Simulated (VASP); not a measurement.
Runs of VASP 6.6.1 on MgTe. It takes space group P6_3mc (No. 186, hexagonal). Conventional cell: a = 4.520 Å, b = 4.520 Å, c = 7.330 Å, α = 90.00°, β = 90.00°, γ = 120.00°. Te (site symmetry 3m) is surrounded by 4 Mg at 2.74 to 2.82 Å. Mg (site symmetry 3m) is surrounded by 4 Te at 2.74 to 2.82 Å. 

```tsv
task	level	spin	cell	k mesh	cutoff (eV)	gap on the mesh (eV)	pressure (GPa)	largest force (eV/Å)
relaxation of cell and atoms	RPBE	off	relaxed	7 × 7 × 4	600	2.40	0.0	-
band structure	RPBE	off	as given	7 × 7 × 4	520	2.73	3.6	(b)
band structure	PBEsol	SOC, no magnetisation	as given	5 × 5 × 3	520	-	1.3	(a)
band structure	revPBE	off	as given	7 × 7 × 4	520	2.69	-	-
```

Alike in all rows: potentials or basis VASP PAW PBE potentials, release 64 (Te, Mg); smearing fermi-dirac 0.05 eV.

Task: Estimate the missing entries.

Result: (a) 0.23; (b) 0.24.

Caveats: the PAW data sets were made with another functional, which shifts forces and pressure a little; spin-orbit coupling is left out, which moves the levels of the heavy elements (some runs).

A k mesh can miss the band edges, and rows without SOC leave out spin-orbit coupling on Te.

Wall-clock times with 4 atoms in the input: RPBE band structure, 2.9 min; revPBE band structure, 3.1 min; RPBE cell relaxation, 6.7 min; PBEsol band structure with spin-orbit coupling, 11 min. They ran on one MPI rank of Intel Xeon Platinum 8488C (Sapphire Rapids). This isn't a like-for-like benchmark. The hosts were shared with other jobs, which can slow a run.
